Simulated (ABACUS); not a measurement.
Runs of ABACUS 3.10.1 on Pb. The structure is cubic, space group Fm-3m (No. 225). Conventional cell: a = 4.950 Å, b = 4.950 Å, c = 4.950 Å, α = 90.00°, β = 90.00°, γ = 90.00°. Pb (site symmetry m-3m) is surrounded by 12 Pb at 3.50 Å. 

```csv
task,level,potentials or basis,cell,k mesh,cutoff (eV),orbital files,radial cutoff of the potentials (pseudo_rcut),path,points for each segment of the path,SCF threshold on the density,mesh quality,gap on the mesh (eV),pressure (GPa),relaxed volume (Å³/atom)
relaxation of cell and atoms,PBE,"PseudoDojo NC SR 0.4.1 PBE standard, plane waves",relaxed to 30 GPa,6 × 6 × 6,857,-,7 bohr,-,-,1e-08,coarse,none,30.0,-
relaxation of cell and atoms,PBE,"PseudoDojo NC SR 0.4.1 PBE standard, plane waves",relaxed to 5 GPa,6 × 6 × 6,857,-,7 bohr,-,-,1e-08,coarse,none,5.0,-
single point,r2SCAN,"SG15 ONCV 1.2 PBE, DZP LCAO (the cutoffs set its grid)",as given,7 × 7 × 7,1361,Pb Pb_confined-atom_8au_2s2p2d.orb,10 bohr,-,-,1e-07,not flagged,none,1.4,-
relaxation of cell and atoms,PBE,"PseudoDojo NC SR 0.4.1 PBE standard, plane waves",relaxed,6 × 6 × 6,857,-,7 bohr,-,-,1e-08,coarse,none,0.0,32.72
relaxation of cell and atoms,r2SCAN,"SG15 ONCV 1.2 PBE, DZP LCAO (the cutoffs set its grid)",relaxed,7 × 7 × 7,1361,Pb Pb_confined-atom_8au_2s2p2d.orb,10 bohr,-,-,1e-07,not flagged,-,0.0,31.18
relaxation of cell and atoms,PBE,"PseudoDojo NC SR 0.4.1 PBE standard, plane waves",relaxed to 10 GPa,6 × 6 × 6,857,-,7 bohr,-,-,1e-08,coarse,none,10.0,-
single point,LDA,"PseudoDojo NC SR 0.4.1 LDA standard, plane waves",as given,7 × 7 × 7,776,-,10 bohr,-,-,1e-08,not flagged,none,(a),-
```

Alike in all rows: no spin polarisation; smearing fermi-dirac 0.05 eV.

Q: Fill in the values left out.

A: (a) -1.6.

Caveats: some runs use coarse meshes; the atomic orbitals were generated for these runs and aren't a published set (some runs); the potentials were made for another functional, which shifts forces and pressure (some runs); the basis of atomic orbitals isn't converged, which shifts pressures, moduli and gaps (some runs); the volume moved by over 15 % (some runs).

A k mesh can miss the band edges, and the runs leave out spin-orbit coupling on Pb.

A gap of «none» marks a metal or a gap under the smearing width.

Wall-clock times: LDA band structure, 2 s; PBE cell relaxation (4 runs), 7.6 to 71 s each; r2SCAN band structure, 20 s; r2SCAN cell relaxation, 45 s. They ran on 4 MPI ranks of Intel Xeon Platinum 8259CL (Skylake/Cascade Lake) or Intel Xeon Platinum 8488C (Sapphire Rapids). This isn't a like-for-like benchmark. The hosts were shared with other jobs, which can slow a run.
